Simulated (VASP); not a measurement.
## Au: equation of state with PBEsol

Crystal: Au.

```
Au
1.0
    -1.65727    1.65727    1.65727
     1.65727   -1.65727    1.65727
     1.65727    1.65727   -1.65727
Au
1
Direct
  0.00000 0.00000 0.00000
```

This isn't the form of Au at room conditions, which is fcc.

| Item | Value |
| --- | --- |
| Program | VASP 6.6.1 |
| Task | equation of state |
| Functional | PBEsol |
| Potentials or basis | VASP PAW PBE potentials, release 64 (Au) |
| Cutoff | 520 eV |
| k mesh | 11 × 11 × 11 |
| Occupations | fermi-dirac, width 0.05 eV |
| Spin | no spin polarisation |
| Ladder | free |
| Further INCAR settings | ALGO = Normal; EDIFF = 1e-07; NBANDS = 12 |

- Equilibrium volume: 17.07 Å³/atom (rough: see the caveat)
- Bulk modulus: 167 GPa (rough)

Energy against volume, from the lowest point:
```
volume (Å³/atom)  energy (meV/atom)
          17.115               0.00
          17.479               4.74
          17.843              16.41
          18.207              34.07
          18.571              56.91
          18.935              84.19
          19.299             115.33
```

All runs of the series together: 110 s on 1 thread of AMD EPYC 7R43 64-Core Processor (Zen 3), with other jobs on the host.

Caveat: the minimum lies near or beyond the end of the volumes run; the PAW data sets were made with another functional, which shifts forces and pressure a little. Spin-orbit coupling is left out, which matters for the levels of Au.
